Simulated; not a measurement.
**Response of LaBi to small distortions**

```xyz
2
Lattice="0.0000 3.2825 3.2825 3.2825 0.0000 3.2825 3.2825 3.2825 0.0000" Properties=species:S:1:pos:R:3 pbc="T T T"
La    0.0000    0.0000    0.0000
Bi    3.2825    3.2825    3.2825
```

Atom numbers follow the list: La1, Bi2.

The cell is COD entry 9008657, as deposited and not checked against the literature; nothing was relaxed. It differs from other determinations.

No spin–orbit coupling, which matters for the heavy atoms here.

Theory: DFT, PBE, PAW with the program's default frozen-core files, scalar-relativistic.

The runs use a Γ-centred 10×10×10 k mesh, Fermi–Dirac smearing of 0.03 eV, cutoff 420 eV, no spin polarisation.

The unchanged cell is at 2.26 GPa.

In a metal, stresses and small energies carry noise from the k mesh.

x, y and z are the Cartesian axes of the cell as listed; fractional coordinates follow a strain, and an engineering shear is twice the off-diagonal strain component.

Problem. With this change (z strained by -2 % at fixed volume), what becomes of the energy and stress?

Solution. Energy change +8.7 meV/atom; stress change (xx, yy, zz, yz, xz, xy) -1.19, -1.19, 2.79, 0.00, 0.00, 0.00 GPa, compression positive.

With z strained by -4 % at fixed volume: energy change +37.1 meV/atom; stress change (xx, yy, zz, yz, xz, xy) -2.28, -2.28, 6.30, 0.00, 0.00, 0.00 GPa, compression positive.

With atom 1 (La) moved by (0.0800, 0.0000, 0.0000) Å: energy change +6.2 meV/atom; stress change (xx, yy, zz, yz, xz, xy) 0.35, -0.04, -0.04, 0.00, 0.00, 0.00 GPa, compression positive; change of the force on La1 (-0.310, 0.000, 0.000) eV/Å.

Problem. What force constant does this one finite step give for La1 along its displacement (all its periodic images move with it)?

Solution. k = −ΔF·u/|u|² = 3.88 eV/Å², so the force pulls the atom back.

Timing: 4 timed runs behind this (inputs of 2 atoms) took 7.7 to 17 s of wall time each, on one thread of Arm Neoverse V2 (where recorded). Launch command of the longest: `dft run input.yaml --threads 1 --pin off --max-ram 2048MiB --backend cpu --events-out ev --progress --plain --runs-dir out`. Some hosts were shared with other jobs. The program was a development build.
